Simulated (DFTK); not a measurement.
# Ti (Im-3m) in DFTK: settings compared

The runs below take Ti through band structure, equation of state, with TASK, SCAN, LDA-VWN, PBEsol.

All numbers are computed with DFTK 0.8.2; they aren't measurements. Logs are shortened: lines on timing, memory, paths and dates and some standing lists are left out, and cuts for length are marked.

## Step 1: Starting point

It takes space group Im-3m (No. 229, cubic). Conventional cell: a = 3.282 Å, b = 3.282 Å, c = 3.282 Å, α = 90.00°, β = 90.00°, γ = 90.00°. Ti (site symmetry m-3m) has 8 Ti at 2.84 Å as nearest neighbours.

This isn't the form of Ti at room conditions, which is hcp.

## Step 2: Band structure, TASK

Contents of run.jl:

```julia
using DFTK
using PseudoPotentialData
using Unitful, UnitfulAtomic
using LinearAlgebra, Printf
include("save.jl")
disable_threading()

# lattice vectors are the columns
lattice = austrip(1u"Å") * [        -1.641          1.641          1.641;
                    1.641         -1.641          1.641;
                    1.641          1.641         -1.641]
symbols   = [:Ti]
positions = [[0.0, 0.0, 0.0]]
pseudopotentials = Dict(:Ti => "Ti.upf")
elements = Dict(s => ElementPsp(s, pseudopotentials; rcut=10.0) for s in unique(symbols))
atoms    = [elements[s] for s in symbols]

build_model(lattice, positions; symmetries=true) =
    model_DFT(lattice, atoms, positions;
              functionals=[:mgga_x_task, :lda_c_pw],
              temperature=austrip(0.05u"eV"),
              smearing=Smearing.FermiDirac(),
              symmetries)
Ecut  = 42.0  # hartree
kgrid = [11, 11, 11]
tol   = 1e-6
to_GPa = ustrip(uconvert(u"GPa", 1u"hartree/bohr^3"))

model = build_model(lattice, positions)
basis = PlaneWaveBasis(model; Ecut, kgrid)
display(basis)
scfres = self_consistent_field(basis;
                               tol,
                               nbandsalg=AdaptiveBands(model; n_bands_converge=11))
display(scfres.energies)
@printf "Fermi level: %.6f eV\n" ustrip(auconvert(u"eV", something(scfres.εF, NaN)))
forces = compute_forces_cart(scfres)
println("Forces (eV/Å)")
for (s, f) in zip(symbols, forces)
    @printf "%-3s %12.6f %12.6f %12.6f\n" s ustrip.(auconvert.(u"eV/Å", f))...
end
stress = compute_stresses_cart(scfres)
println("Stress (GPa)")
display(round.(stress * to_GPa; digits=4))
println("Levels at the first k-point (eV): ", round.(ustrip.(auconvert.(u"eV", scfres.eigenvalues[1])); digits=4))
save_scf!(scfres; forces, stress)

points = Dict("G" => [0.0, 0.0, 0.0], "H" => [0.5, -0.5, 0.5], "P" => [0.25, 0.25, 0.25], "N" => [0.0, 0.0, 0.5])
segments = [("G", "H", 10), ("H", "N", 7), ("N", "G", 7), ("G", "P", 8), ("P", "H", 8), ("P", "N", 5)]
kcoords = vcat([[points[a] + t * (points[b] - points[a]) for t in range(0, 1, n)] for (a, b, n) in segments]...)
bands = compute_bands(scfres, ExplicitKpoints(kcoords); n_bands=13, tol=1e-5)
for (k, ε) in zip(bands.basis.kpoints, bands.eigenvalues)
    @printf "%d %8.4f %8.4f %8.4f " k.spin k.coordinate...
    println(join([@sprintf("%9.4f", e) for e in ustrip.(auconvert.(u"eV", ε .- scfres.εF))]))
end
results["band_energies"] = rows(bands.eigenvalues); results["band_kpoints"] = rows(kcoords)
```

Potentials or basis: in-house norm-conserving set (r2SCAN, scalar relativistic).

The run is started by

```bash
$ julia --threads=1 run.jl  # save.jl only writes the numbers to a file and isn't shown; printed stress counts tension as positive; times include loading and compiling
```

Output:

```text
[... set-up lines left out ...]
n     Energy            log10(ΔE)   log10(Δρ)   log10(Δτ)   Diag   Δtime
---   ---------------   ---------   ---------   ---------   ----   ------
  1   -65.52822626037                   -1.03        0.84    5.2    23.5s
  2   -65.56453887560       -1.44       -1.07       -0.04    3.2    16.8s
  3   -65.56449695656   +   -4.38       -1.09       -1.71    2.8    14.6s
  4   -65.57079981691       -2.20       -1.53       -0.76    3.0    16.1s
  5   -65.57157398941       -3.11       -1.82       -1.27    1.7    12.2s
  6   -65.57182107885       -3.61       -2.50       -1.34    2.0    14.3s
  7   -65.57182514381       -5.39       -2.57       -2.94    2.3    13.4s
  8   -65.57183174954       -5.18       -2.99       -2.28    1.5    11.5s
  9   -65.57183242937       -6.17       -3.16       -2.94    2.2    13.2s
 10   -65.57183297865       -6.26       -3.73       -2.74    2.0    12.9s
 11   -65.57183302918       -7.30       -4.57       -3.08    2.4    14.1s
 12   -65.57183302949       -9.50       -4.69       -4.09    2.3    13.7s
 13   -65.57183302975       -9.59       -5.08       -4.24    2.1    13.7s
 14   -65.57183302975      -11.85       -5.22       -5.12    2.2    13.6s
 15   -65.57183302976      -10.96       -5.38       -5.47    1.0    10.7s
 16   -65.57183302978      -10.86       -6.37       -5.01    2.0    12.9s
Energy breakdown (in Ha):
    Kinetic             23.8184205
    AtomicLocal         -46.5233312
    AtomicNonlocal      1.5148601
    Ewald               -42.2478846
    PspCorrection       1.4795677
    Hartree             12.3207307
    Xc                  -15.9334811
    Entropy             -0.0007150

    total               -65.571833029776
Fermi level: 9.628689 eV
Forces (eV/Å)
Ti     -0.000000     0.000000     0.000000
Stress (GPa)
3×3 StaticArraysCore.SMatrix{3, 3, Float64, 9} with indices SOneTo(3)×SOneTo(3):
 -4.0574   0.0      0.0
  0.0     -4.0574   0.0
  0.0      0.0     -4.0574
Levels at the first k-point (eV): [-51.7616, -25.7646, -25.7646, -25.7646, 2.7037, 10.9006, 10.9006, 10.9006, 12.5727, 12.5727, 28.744, 28.744, 28.744, 35.0284]
1   0.0000   0.0000   0.0000  -61.3903 -35.3933 -35.3933 -35.3933  -6.9250   1.2719   1.2719   1.2719   2.9440   2.9440  19.1153  19.1153  19.1153
1   0.0556  -0.0556   0.0556  -61.3820 -35.4240 -35.4062 -35.4062  -6.6946   1.2443   1.2443   1.3501   2.7480   3.0158  18.4844  19.2711  19.2711
1   0.1111  -0.1111   0.1111  -61.3586 -35.5061 -35.4436 -35.4436  -6.0316   1.1950   1.1950   1.5778   2.1953   3.2066  17.3925  19.4270  19.4270
1   0.1667  -0.1667   0.1667  -61.3238 -35.6144 -35.5021 -35.5021  -5.0241   1.2032   1.2032   1.3845   1.9344   3.4528  16.5016  18.7763  18.7763
1   0.2222  -0.2222   0.2222  -61.2832 -35.7194 -35.5757 -35.5757  -3.8407   0.4500   1.3527   1.3527   2.3853   3.7122  15.9144  17.1732  17.1732
1   0.2778  -0.2778   0.2778  -61.2426 -35.7985 -35.6559 -35.6559  -2.7765  -0.4756   1.7019   1.7019   2.8826   4.1134  15.1821  15.1821  15.5746
[... 37 lines left out ...]
1   0.0625   0.0625   0.4375  -61.2490 -36.0591 -35.6224 -35.4253  -2.4599  -0.3298   0.4241   3.0433   3.3272   4.9910   9.3285  14.0628  16.9797
1   0.0000   0.0000   0.5000  -61.2507 -36.0863 -35.6028 -35.4004  -2.7055  -0.2380   0.6981   2.9913   3.3181   4.4918   9.3748  14.5740  18.5678
```

Run time: 6.6 min. Hardware: 1 thread of Intel Xeon Platinum 8259CL at 2.50GHz (Skylake/Cascade Lake), shared host; peak memory 1.7 GiB.

Results:

| Quantity | Value |
| --- | --- |
| Free energy | -1784.3005 eV |
| Pressure | 4.1 GPa |
| Band gap on the k mesh | none (metal or under the smearing width) |

Levels at the corners of the path, in eV from the Fermi level:
| point | band 4 | band 5 | band 6 | band 7 | band 8 | band 9 |
| --- | --- | --- | --- | --- | --- | --- |
| Γ | -35.39 | -6.92 | 1.27 | 1.27 | 1.27 | 2.94 |
| H | -35.85 | -2.43 | -2.43 | 4.14 | 4.14 | 4.14 |
| N | -35.40 | -2.71 | -0.24 | 0.70 | 2.99 | 3.32 |
| Γ | -35.39 | -6.92 | 1.27 | 1.27 | 1.27 | 2.94 |
| P | -35.74 | -0.73 | -0.73 | -0.73 | 3.38 | 3.38 |
| H | -35.85 | -2.43 | -2.43 | 4.14 | 4.14 | 4.14 |
| P | -35.74 | -0.73 | -0.73 | -0.73 | 3.38 | 3.38 |
| N | -35.40 | -2.71 | -0.24 | 0.70 | 2.99 | 3.32 |

Caveat: the potentials were made for another functional, which shifts forces and pressure.

## Step 3: Band structure, SCAN

Edit run.jl of step 2 so:

```diff
@@ -7,8 +7,11 @@
 
-# lattice vectors are the columns
-lattice = austrip(1u"Å") * [        -1.641          1.641          1.641;
-                    1.641         -1.641          1.641;
-                    1.641          1.641         -1.641]
-symbols   = [:Ti]
-positions = [[0.0, 0.0, 0.0]]
+lines = readlines("Ti.cif")
+tag(name) = parse(Float64, split(only(filter(startswith(name), lines)))[2])
+a, b, c = tag.(["_cell_length_a", "_cell_length_b", "_cell_length_c"])
+α, β, γ = deg2rad.(tag.(["_cell_angle_alpha", "_cell_angle_beta", "_cell_angle_gamma"]))
+cx, cy  = cos(β), (cos(α) - cos(β) * cos(γ)) / sin(γ)
+lattice = austrip(1u"Å") * [a b*cos(γ) c*cx; 0 b*sin(γ) c*cy; 0 0 c*sqrt(1 - cx^2 - cy^2)]
+sites     = split.(lines[findlast(startswith("_atom_site_"), lines)+1:end])
+symbols   = [Symbol(s[2]) for s in sites]
+positions = [parse.(Float64, s[5:7]) for s in sites]
 pseudopotentials = Dict(:Ti => "Ti.upf")
@@ -19,3 +22,3 @@
     model_DFT(lattice, atoms, positions;
-              functionals=[:mgga_x_task, :lda_c_pw],
+              functionals=SCAN(),
               temperature=austrip(0.05u"eV"),
@@ -33,3 +36,4 @@
                                tol,
-                               nbandsalg=AdaptiveBands(model; n_bands_converge=11))
+                               nbandsalg=AdaptiveBands(model; n_bands_converge=11),
+                               solver=ScfAndersonSolver())
 display(scfres.energies)
```

Contents of Ti.cif:

```cif
data_Ti
_cell_length_a 2.84229538
_cell_length_b 2.84229538
_cell_length_c 2.84229538
_cell_angle_alpha 109.47122063
_cell_angle_beta 109.47122063
_cell_angle_gamma 109.47122063
_space_group_name_H-M_alt 'P1'
_space_group_name_Hall 'P 1'
_space_group_IT_number 1
loop_
_space_group_symop_operation_xyz
'x,y,z'
loop_
_atom_site_label
_atom_site_type_symbol
_atom_site_symmetry_multiplicity
_atom_site_Wyckoff_symbol
_atom_site_fract_x
_atom_site_fract_y
_atom_site_fract_z
_atom_site_occupancy
Ti1 Ti 1 a 0.0000000000 0.0000000000 0.0000000000 1
```

Potentials or basis: in-house norm-conserving set (r2SCAN, scalar relativistic).

The run is started by

```bash
$ julia --threads=1 run.jl  # save.jl only writes the numbers to a file and isn't shown; printed stress counts tension as positive; times include loading and compiling
```

It took 6.7 min on 1 thread of Intel Xeon Platinum 8259CL at 2.50GHz (Skylake/Cascade Lake), shared host; peak memory 1.7 GiB.

Results (log left out):

| Property | Result |
| --- | --- |
| Free energy | -1776.5062 eV |
| Pressure | -4.2 GPa |
| Band gap on the k mesh | none (metal or under the smearing width) |

Levels at the corners of the path, in eV from the Fermi level:
```tsv
point	band 2	band 3	band 4	band 5	band 6	band 7	band 8	band 9	band 10	band 11
Γ	-33.57	-33.57	-33.57	-6.20	1.06	1.06	1.06	2.96	2.96	17.81
H	-34.03	-34.03	-34.03	-2.09	-2.09	4.07	4.07	4.07	8.42	8.42
N	-34.24	-33.78	-33.57	-2.52	-0.38	1.04	2.91	3.30	4.43	8.99
Γ	-33.57	-33.57	-33.57	-6.20	1.06	1.06	1.06	2.96	2.96	17.81
P	-33.90	-33.90	-33.90	-0.64	-0.64	-0.64	3.36	3.36	9.28	9.28
H	-34.03	-34.03	-34.03	-2.09	-2.09	4.07	4.07	4.07	8.42	8.42
P	-33.90	-33.90	-33.90	-0.64	-0.64	-0.64	3.36	3.36	9.28	9.28
N	-34.24	-33.78	-33.57	-2.52	-0.38	1.04	2.91	3.30	4.43	8.99
```

## Step 4: Equation of state, LDA-VWN

Contents of run.jl:

```julia
using DFTK
using PseudoPotentialData
using Unitful, UnitfulAtomic
using LinearAlgebra, Printf
include("save.jl")
disable_threading()

lines = readlines("Ti.cif")
tag(name) = parse(Float64, split(only(filter(startswith(name), lines)))[2])
a, b, c = tag.(["_cell_length_a", "_cell_length_b", "_cell_length_c"])
α, β, γ = deg2rad.(tag.(["_cell_angle_alpha", "_cell_angle_beta", "_cell_angle_gamma"]))
cx, cy  = cos(β), (cos(α) - cos(β) * cos(γ)) / sin(γ)
lattice = austrip(1u"Å") * [a b*cos(γ) c*cx; 0 b*sin(γ) c*cy; 0 0 c*sqrt(1 - cx^2 - cy^2)]
sites     = split.(lines[findlast(startswith("_atom_site_"), lines)+1:end])
symbols   = [Symbol(s[2]) for s in sites]
positions = [parse.(Float64, s[5:7]) for s in sites]
pseudopotentials = PseudoFamily("cp2k.nc.sr.lda.v0_1.largecore.gth")
elements = Dict(s => ElementPsp(s, pseudopotentials) for s in unique(symbols))
atoms    = [elements[s] for s in symbols]

build_model(lattice, positions; symmetries=true) =
    model_DFT(lattice, atoms, positions;
              functionals=[:lda_x, :lda_c_vwn],
              temperature=austrip(0.05u"eV"),
              smearing=Smearing.FermiDirac(),
              symmetries)
Ecut  = 37.0  # hartree
kgrid = [11, 11, 11]
tol   = 1e-6
to_GPa = ustrip(uconvert(u"GPa", 1u"hartree/bohr^3"))

results["points"] = []
for scale in [0.94, 0.96, 0.98, 1.0, 1.02, 1.04, 1.06]
    println("\n=== scale = ", scale)
    model = build_model(cbrt(scale) * lattice, positions)
    basis = PlaneWaveBasis(model; Ecut, kgrid)
    t0 = time()
    scfres = self_consistent_field(basis;
                                   tol,
                                   nbandsalg=AdaptiveBands(model; n_bands_converge=7))
    seconds = time() - t0
    @printf "SCF: %d iterations, %.1f s\n" scfres.n_iter seconds
    forces = compute_forces_cart(scfres)
    stress = compute_stresses_cart(scfres)
    @printf "V = %.5f Å^3  F = %.8f Ha  max force = %.5f eV/Å  p = %.4f GPa\n" ustrip(auconvert(u"Å^3", model.unit_cell_volume)) scfres.energies.total ustrip(auconvert(u"eV/Å", maximum(norm, forces))) (-tr(stress) / 3 * to_GPa)
    push!(results["points"], save_scf!(scfres; forces, stress, d=Dict{String,Any}("seconds" => seconds, "n_matvec" => get(scfres, :n_matvec, 0))))
end

# third-order Birch-Murnaghan fit in x = V^(-2/3)
V = [0.94, 0.96, 0.98, 1.0, 1.02, 1.04, 1.06] * abs(det(lattice))
E = [p["total"] for p in results["points"]]
x = V .^ (-2 / 3)
c = [x .^ 0 x x .^ 2 x .^ 3] \ E
Δ = c[3]^2 - 3c[2] * c[4]
if Δ > 0
    x0 = (-c[3] + sqrt(Δ)) / 3c[4]
    B0 = 4 / 9 * x0^(7 / 2) * (2c[3] + 6c[4] * x0)
    @printf "V0 = %.4f Å^3  B0 = %.2f GPa\n" ustrip(auconvert(u"Å^3", x0^(-3 / 2))) B0 * to_GPa
end
```

Ti.cif is that of step 3.

Potentials or basis: cp2k.nc.sr.lda.v0_1.largecore.gth (LDA, GTH, large core).

The run is started by

```bash
$ julia --threads=1 run.jl  # save.jl only writes the numbers to a file and isn't shown; printed stress counts tension as positive; times include loading and compiling
```

Wall time 3.7 min (1 thread of Intel Xeon Platinum 8259CL at 2.50GHz (Skylake/Cascade Lake), shared host); peak memory 1.5 GiB.

The run converged, but some of its settings lie outside the range that counts as converged, so its numbers aren't taken as properties of the crystal.

Results:

```yaml
Equilibrium_volume: "15.65 Å³/atom (rough: see the caveat)"
Bulk_modulus: 116 GPa (rough)
```

Caveat: the minimum lies near or beyond the end of the volumes run; the cutoff is short for these potentials, so energies and forces aren't converged, fitted volumes are rough and the log's stress (off by 3 to 10 GPa or more in trials) isn't used; this set keeps more shells in the core, which shifts pressures and gaps.

## Step 5: Band structure, PBEsol

Contents of run.jl:

```julia
using DFTK
using PseudoPotentialData
using Unitful, UnitfulAtomic
using LinearAlgebra, Printf
include("save.jl")
disable_threading()

lines     = readlines("POSCAR")
lattice   = austrip(1u"Å") * parse(Float64, lines[2]) * hcat([parse.(Float64, split(l)) for l in lines[3:5]]...)
symbols   = vcat([fill(Symbol(s), parse(Int, n)) for (s, n) in zip(split(lines[6]), split(lines[7]))]...)
positions = [parse.(Float64, split(l)[1:3]) for l in lines[9:8+length(symbols)]]
pseudopotentials = PseudoFamily("dojo.nc.sr.pbesol.v0_4_1.standard.upf")
elements = Dict(s => ElementPsp(s, pseudopotentials) for s in unique(symbols))
atoms    = [elements[s] for s in symbols]

build_model(lattice, positions; symmetries=true) =
    model_DFT(lattice, atoms, positions;
              functionals=PBEsol(),
              temperature=austrip(0.05u"eV"),
              smearing=Smearing.FermiDirac(),
              symmetries)
Ecut  = 42.0  # hartree
kgrid = [11, 11, 11]
tol   = 1e-6
to_GPa = ustrip(uconvert(u"GPa", 1u"hartree/bohr^3"))

model = build_model(lattice, positions)
basis = PlaneWaveBasis(model; Ecut, kgrid)
display(basis)
scfres = self_consistent_field(basis;
                               tol,
                               nbandsalg=AdaptiveBands(model; n_bands_converge=11))
display(scfres.energies)
@printf "Fermi level: %.6f eV\n" ustrip(auconvert(u"eV", something(scfres.εF, NaN)))
forces = compute_forces_cart(scfres)
println("Forces (eV/Å)")
for (s, f) in zip(symbols, forces)
    @printf "%-3s %12.6f %12.6f %12.6f\n" s ustrip.(auconvert.(u"eV/Å", f))...
end
stress = compute_stresses_cart(scfres)
println("Stress (GPa)")
display(round.(stress * to_GPa; digits=4))
println("Levels at the first k-point (eV): ", round.(ustrip.(auconvert.(u"eV", scfres.eigenvalues[1][1:scfres.n_bands_converge])); digits=4))
save_scf!(scfres; forces, stress)

points = Dict("G" => [0.0, 0.0, 0.0], "H" => [0.5, -0.5, 0.5], "P" => [0.25, 0.25, 0.25], "N" => [0.0, 0.0, 0.5])
segments = [("G", "H", 10), ("H", "N", 7), ("N", "G", 7), ("G", "P", 8), ("P", "H", 8), ("P", "N", 5)]
kcoords = vcat([[points[a] + t * (points[b] - points[a]) for t in range(0, 1, n)] for (a, b, n) in segments]...)
bands = compute_bands(scfres, ExplicitKpoints(kcoords); n_bands=13, tol=1e-5)
for (k, ε) in zip(bands.basis.kpoints, bands.eigenvalues)
    @printf "%d %8.4f %8.4f %8.4f " k.spin k.coordinate...
    println(join([@sprintf("%9.4f", e) for e in ustrip.(auconvert.(u"eV", ε .- scfres.εF))]))
end
results["band_energies"] = rows(bands.eigenvalues); results["band_kpoints"] = rows(kcoords)
```

Contents of POSCAR:

```
Ti
1.0
   -1.6410000000      1.6410000000      1.6410000000
    1.6410000000     -1.6410000000      1.6410000000
    1.6410000000      1.6410000000     -1.6410000000
Ti
1
Direct
    0.0000000000      0.0000000000      0.0000000000
```

Potentials or basis: dojo.nc.sr.pbesol.v0_4_1.standard.upf (PBEsol).

The run is started by

```bash
$ julia --threads=1 run.jl  # save.jl only writes the numbers to a file and isn't shown; printed stress counts tension as positive; times include loading and compiling
```

Wall time 92 s (1 thread of Intel Xeon Platinum 8488C (Sapphire Rapids), shared host); peak memory 1.5 GiB.

It converged, with:

```
Free energy            : -1613.5364 eV
Pressure               : -6.7 GPa
Band gap on the k mesh : none (metal or under the smearing width)
```

Levels at the corners of the path, in eV from the Fermi level:
```
point  band 4  band 5  band 6  band 7  band 8  band 9
    Γ  -32.28   -5.90    0.99    0.99    0.99    2.73
    H  -32.73   -2.04   -2.04    3.88    3.88    3.88
    N  -32.29   -2.41   -0.38    1.09    2.71    3.06
    Γ  -32.28   -5.90    0.99    0.99    0.99    2.73
    P  -32.60   -0.60   -0.60   -0.60    3.11    3.11
    H  -32.73   -2.04   -2.04    3.88    3.88    3.88
    P  -32.60   -0.60   -0.60   -0.60    3.11    3.11
    N  -32.29   -2.41   -0.38    1.09    2.71    3.06
```

## Step 6: Band structure, TASK

Edit run.jl of step 5 so:

```diff
@@ -11,4 +11,4 @@
 positions = [parse.(Float64, split(l)[1:3]) for l in lines[9:8+length(symbols)]]
-pseudopotentials = PseudoFamily("dojo.nc.sr.pbesol.v0_4_1.standard.upf")
-elements = Dict(s => ElementPsp(s, pseudopotentials) for s in unique(symbols))
+pseudopotentials = Dict(:Ti => "Ti.upf")
+elements = Dict(s => ElementPsp(s, pseudopotentials; rcut=10.0) for s in unique(symbols))
 atoms    = [elements[s] for s in symbols]
@@ -17,3 +17,3 @@
     model_DFT(lattice, atoms, positions;
-              functionals=PBEsol(),
+              functionals=[:mgga_x_task, :lda_c_pw],
               temperature=austrip(0.05u"eV"),
@@ -22,3 +22,3 @@
 Ecut  = 42.0  # hartree
-kgrid = [11, 11, 11]
+kgrid = [10, 10, 10]
 tol   = 1e-6
@@ -31,3 +31,4 @@
                                tol,
-                               nbandsalg=AdaptiveBands(model; n_bands_converge=11))
+                               nbandsalg=AdaptiveBands(model; n_bands_converge=11),
+                               solver=ScfAndersonSolver())
 display(scfres.energies)
```

POSCAR is that of step 5.

Potentials or basis: in-house norm-conserving set (r2SCAN, scalar relativistic).

The run is started by

```bash
$ julia --threads=1 run.jl  # save.jl only writes the numbers to a file and isn't shown; printed stress counts tension as positive; times include loading and compiling
```

Wall time 4 min (1 thread of Intel Xeon Platinum 8488C (Sapphire Rapids), shared host); peak memory 1.7 GiB.

It converged, with:

```
Free energy            : -1784.3035 eV
Pressure               : 3.9 GPa
Band gap on the k mesh : none (metal or under the smearing width)
```

Levels at the corners of the path, in eV from the Fermi level:
| point | band 4 | band 5 | band 6 | band 7 | band 8 | band 9 |
| --- | --- | --- | --- | --- | --- | --- |
| Γ | -35.37 | -6.90 | 1.30 | 1.30 | 1.30 | 2.96 |
| H | -35.83 | -2.41 | -2.41 | 4.17 | 4.17 | 4.17 |
| N | -35.38 | -2.68 | -0.21 | 0.72 | 3.01 | 3.34 |
| Γ | -35.37 | -6.90 | 1.30 | 1.30 | 1.30 | 2.96 |
| P | -35.71 | -0.71 | -0.71 | -0.71 | 3.40 | 3.40 |
| H | -35.83 | -2.41 | -2.41 | 4.17 | 4.17 | 4.17 |
| P | -35.71 | -0.71 | -0.71 | -0.71 | 3.40 | 3.40 |
| N | -35.38 | -2.68 | -0.21 | 0.72 | 3.01 | 3.34 |

Caveat: the potentials were made for another functional, which shifts forces and pressure.

## Step 7: The runs side by side

| level | potentials or basis | k mesh | SCF solver | gap on the mesh (eV) | pressure (GPa) |
| --- | --- | --- | --- | --- | --- |
| TASK | in-house norm-conserving set (r2SCAN, scalar relativistic) | 11 × 11 × 11 | - | none | 4.1 |
| SCAN | in-house norm-conserving set (r2SCAN, scalar relativistic) | 11 × 11 × 11 | ScfAndersonSolver | none | -4.2 |
| PBEsol | dojo.nc.sr.pbesol.v0_4_1.standard.upf (PBEsol) | 11 × 11 × 11 | - | none | -6.7 |
| TASK | in-house norm-conserving set (r2SCAN, scalar relativistic) | 10 × 10 × 10 | ScfAndersonSolver | none | 3.9 |

Alike in all rows: task band structure; no spin polarisation; cell as given; cutoff (eV) 1143; smearing fermi-dirac 0.05 eV.

Caveats: the potentials were made for another functional, which shifts forces and pressure (some runs).

Total energies depend on the potentials used, so only differences within one code and one set of settings carry meaning.
